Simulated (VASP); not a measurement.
The system is CrGa4.

```
Cr Ga
1.0
    -2.79904    2.79904    2.79904
     2.79904   -2.79904    2.79904
     2.79904    2.79904   -2.79904
Cr Ga
1 4
Cartesian
  0.0000 0.0000 0.0000
  1.3995 1.3995 -1.3995
  1.3995 -1.3995 1.3995
  -1.3995 1.3995 1.3995
  1.3995 1.3995 1.3995
```

The cell comes from a database or a generator and needn't be the stable form of this composition.

```yaml
Program: VASP 6.6.1
Task: relaxation of cell and atoms
Functional: PBE
Potentials_or_basis: VASP PAW PBE potentials, release 64 (Cr_pv, Ga_d)
Cutoff: 600 eV
k_mesh: 4 × 4 × 4
Occupations: gaussian, width 0.1 eV
Spin: no spin polarisation
```

At the start: pressure 3.3 GPa; volume 17.54 Å³/atom.

Question: How do energy, volume and symmetry change on relaxing?

Answer: Over 3 steps the energy falls by 6.4 meV/atom and the volume is 18.17 Å³/atom (+3.6 %); space group Im-3m (No. 229, to 0.05 Å).

The path:
```
step  energy change (eV)  largest force (eV/Å)  pressure (GPa)  volume (Å³)
   1              0.0000                0.0000            3.30        87.72
   2             -0.0249                0.0000           -1.37        92.39
   3             -0.0318                0.0000            0.01        90.87
```

Final structure:
```
Cr Ga
1.0
    -2.83222    2.83222    2.83222
     2.83222   -2.83222    2.83222
     2.83222    2.83222   -2.83222
Cr Ga
1 4
Direct
  0.00000 0.00000 0.00000
  0.00000 0.00000 0.50000
  0.00000 0.50000 0.00000
  0.50000 0.00000 0.00000
  0.50000 0.50000 0.50000
```

Caveat: the k mesh is coarse (spacing up to 0.40 Å⁻¹), so the values aren't converged.

Timing: the PBE cell relaxation behind this (5 atoms in its input) took 1.9 min (wall time) on one MPI rank of Intel Xeon Platinum 8259CL (Skylake/Cascade Lake). Command: `mpirun -np 1 vasp_std > vasp.out`. The host was shared with other jobs, which can slow a run.
